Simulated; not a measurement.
## Calculated 17O NMR of the central transition for NaBS₂O₈

Cell: a computed structure from the Materials Project (it need not be an observed phase), atoms as given.

Space group P2/c (No. 13); a = 5.5528, b = 7.6875, c = 7.8860 Å, β = 108.67°.

```csv
site,Wyckoff,site symmetry,x,y,z
Na,2f,2,0.5000,0.5670,0.7500
B,2e,2,0.0000,0.9581,0.2500
S,4g,1,0.1298,0.2232,0.4962
O9,4g,1,0.8732,0.2850,0.4176
O13,4g,1,0.1788,0.0609,0.3940
O17,4g,1,0.1736,0.1538,0.6877
O21,4g,1,0.3349,0.3434,0.5107
```

One atom of each set is listed.

All values are calculated (DFT, PBE, plane waves and PAW, scalar-relativistic, 420 eV cutoff, Γ-centred 5×3×4 k-points, Fermi–Dirac smearing 0.02 eV), not measured.

17O has I = 5/2 and Q = -25.58 mb (Pyykkö 2018); at 21.1 T its Larmor frequency is ν₀ = 121.8 MHz. Only the quadrupole interaction is simulated: positions count from each site's isotropic chemical shift, and J coupling is left out, as are shift anisotropy and dipolar coupling, which fast spinning averages.

Problem. What does the 17O spectrum (fast magic-angle spinning) show for each site?

Solution. 

```csv
site,first shell,C_Q (MHz),η,P_Q (MHz),δ_QIS (ppm),breadth (kHz)
O9,1 S at 1.44 Å; also 1 Na at 2.36 Å,-7.71,0.05,7.71,-24.0,6.36
O13,"1 B at 1.48 Å, 1 S at 1.56 Å, angle 130°",-9.95,0.36,10.2,-41.7,11.7
O17,"1 B at 1.49 Å, 1 S at 1.55 Å, angle 127°",-9.79,0.41,10.1,-40.9,11.5
O21,1 S at 1.44 Å; also 2 Na at 2.50–2.60 Å,-7.99,0.13,8.01,-25.9,7.04
```

δ_QIS = −(ν_Q²/30ν₀²)[I(I+1) − 3/4](1 + η²/3) × 10⁶ ppm with ν_Q = 3|C_Q|/[2I(2I−1)]; it falls as 1/B₀² in ppm, and the breadth as 1/B₀ in kHz.

At O9 and O21 V_zz points along its bond to S (within 2°) in each case. At O13 V_zz runs parallel to the line that joins its two neighbours (within 12°).

The largest force is 0.3 eV/Å, so the atoms aren't at the calculated equilibrium and relaxing them would move these values.

Cost: the run behind this (24 atoms in its input) took 47 s (wall time) on one thread of Intel Xeon Platinum 8375C (Ice Lake). Command: `dft run input.yaml --threads 1 --pin off --max-ram 2560MiB --backend cpu --events-out ev --progress --plain --runs-dir out`. The host was shared, so the time is rough. The program was a development build.
